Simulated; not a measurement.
## Property card for CdIn

These are results of DFT r2SCAN, scalar-relativistic, plane waves, PAW, not measurements.

Cutoff 500 eV; k points 15×15×8 on the computed 2-atom cell (Γ-centred); Gaussian smearing, width 0.10 eV; no spin polarisation.

The structure is relaxed at this level of theory with its symmetry kept. Whether it is the stable form of this composition wasn't checked.

Space group P-6m2 (No. 187). a = 3.129 Å, b = 3.129 Å, c = 5.799 Å, α = 90.00°, β = 90.00°, γ = 120.00°
| atom | site | symmetry | x | y | z |
| --- | --- | --- | --- | --- | --- |
| Cd | 1b | -6m2 | 0.0000 | 0.0000 | 0.5000 |
| In | 1e | -6m2 | 0.6667 | 0.3333 | 0.0000 |

* Space group: P-6m2 (No. 187)
* Volume per atom: 165.9 bohr³
* Formation energy from the elements' standard states (uncorrected): +0.056 eV/atom
* Generalised Kohn–Sham band gap: none (metal)
* Density of states at the Fermi level: 0.82 states/eV per cell
* Löwdin character within 0.5 eV of the Fermi level: In 5p 43 %, Cd 5s 22 %, In 5s 17 %, unprojected 17 %
* Bulk modulus: 42 GPa
* Its pressure derivative: 5.7
* Bader charges (e): Cd (1 in the cell) 0.00, In (1 in the cell) 0.00

Timing: 8 of the runs behind this took 21 to 77 s of wall time each (median 37 s), on one thread (processor not recorded). For example: r2SCAN fixed-volume relaxation (4 runs), 35 to 58 s each; r2SCAN single point, 37 s; r2SCAN cell relaxation, 45 s. Each time covers all that its run computed. The program was a development build.
